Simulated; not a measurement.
**Structures of CaHI: which is lowest?**

Plane-wave DFT with scalar-relativistic PAW potentials, cutoff 420 eV, Γ-centred meshes chosen by cell and gap, Gaussian smearing with energies taken to zero width. Every cell was relaxed (cell and atoms) in a run of its own, within the symmetry of its start. Functional: PBE.

Relaxed structures (starts from databases or built by putting these elements on another compound's sites):
A. Pmmn, 6 atoms in the computed cell, a = 4.216 Å, b = 4.310 Å, c = 10.576 Å; sites (symmetry × multiplicity) Ca mm2 × 2, H mm2 × 2, I mm2 × 2; start: built
B. P-62m, 9 atoms in the computed cell, a = 9.271 Å, c = 4.125 Å; sites (symmetry × multiplicity) Ca m2m × 3, H m2m × 3, I -6.. × 2 + -62m × 1; start: built
C. P4/nmm, 6 atoms in the computed cell, a = 4.023 Å, c = 9.843 Å; sites (symmetry × multiplicity) Ca 4mm × 2, H -4m2 × 2, I 4mm × 2; start: database
D. Cmcm, 6 atoms in the computed cell, a = 6.497 Å, b = 6.497 Å, c = 8.528 Å; sites (symmetry × multiplicity) Ca m2m × 4, H 2/m.. × 4, I m2m × 4; start: built

Question: Rank them by energy. Could pressure change the order?

Answer:
```tsv
structure	group	E − E(lowest) (meV/atom)	V (Å³/atom)	gap on mesh (eV)
C	P4/nmm	0.0	26.55	3.75
A	Pmmn	167	32.03	2.27
D	Cmcm	200	30.00	2.23
B	P-62m	299	34.11	2.35
```

C is lowest, 167 meV/atom under A. The lowest is also the densest of these, so pressure wouldn't bring one of the others in at first order. Other structures may lie lower than all of these, and vibrations aren't counted.

Spin-orbit coupling is left out, which matters for the bands of heavy elements.

Timing: 4 timed runs behind this (PBE cell relaxation; inputs of 6 to 9 atoms) took 15 s to 3.1 min of wall time each, on one thread of Arm Neoverse V1 or Intel Xeon 6975P-C (Granite Rapids). Launch command: `dft run input.yaml --threads 1 --pin off --max-ram 2560MiB --backend cpu --events-out ev --progress --plain --runs-dir out`. The hosts were shared, and the program was a development build.
